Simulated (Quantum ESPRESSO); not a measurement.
The system is MgBr2.

```xyz
3
Lattice="3.8100 0.0000 0.0000 -1.9050 3.2996 0.0000 0.0000 0.0000 6.2600" Properties=species:S:1:pos:R:3 pbc="T T T"
Br    1.9050    1.0999    4.6950
Br    0.0000    2.1997    1.5650
Mg    0.0000    0.0000    0.0000
```

- Program: Quantum ESPRESSO 7.5
- Task: single point
- Functional: PBE
- Potentials or basis: SSSP 1.3 efficiency PBE
- Cutoff: 748 eV
- Density cutoff: 5987 eV
- k mesh: 8 × 8 × 5
- Occupations: fermi-dirac, width 0.05 eV
- Spin: no spin polarisation

On this cell: pressure 0.7 GPa; largest force 0.364 eV/Å; band gap on the k mesh 4.26 eV, direct.

The same run follows on a disturbed copy (atoms moved at random, drawn with an rms of 0.05 Å):

```
Br Mg
1.0
     3.81000    0.00000    0.00000
    -1.90500    3.29956    0.00000
     0.00000    0.00000    6.26000
Br Mg
2 1
Direct
  0.65492 0.32592 0.75235
  0.32416 0.66408 0.25718
  0.00177 0.00699 0.99622
```

Problem. What changes?

Solution. The energy moves by +8.3 meV/atom; pressure 0.4 GPa; largest force 0.627 eV/Å; band gap on the k mesh 4.16 eV, direct.

Forces on the atoms (eV/Å):
```
Br   0.044  0.077  0.270
Br   0.021  0.026 -0.626
Mg  -0.064 -0.103  0.356
```

Stress tensor (GPa, compression positive):
```
 0.95  0.04 -0.07
 0.04  0.85 -0.13
-0.07 -0.13 -0.50
```

Caveats: an odd mesh through Γ misses points on the zone boundary, where band edges often lie; the cell's inner coordinates are idealised or old, which leaves forces on the atoms; this functional lacks dispersion, which binds the layers, so the pressure and a relaxed spacing across them are unreliable (some runs).

Timing: of two timed runs behind this (PBE single point; inputs of 3 atoms), the shorter needed 39 s of wall time and the longer 2 min, on one thread of Arm Neoverse V2. Launch command of the longer: `OMP_NUM_THREADS=1 pw.x -in pw.in > pw.out`. The hosts were shared with other jobs, which can slow a run.
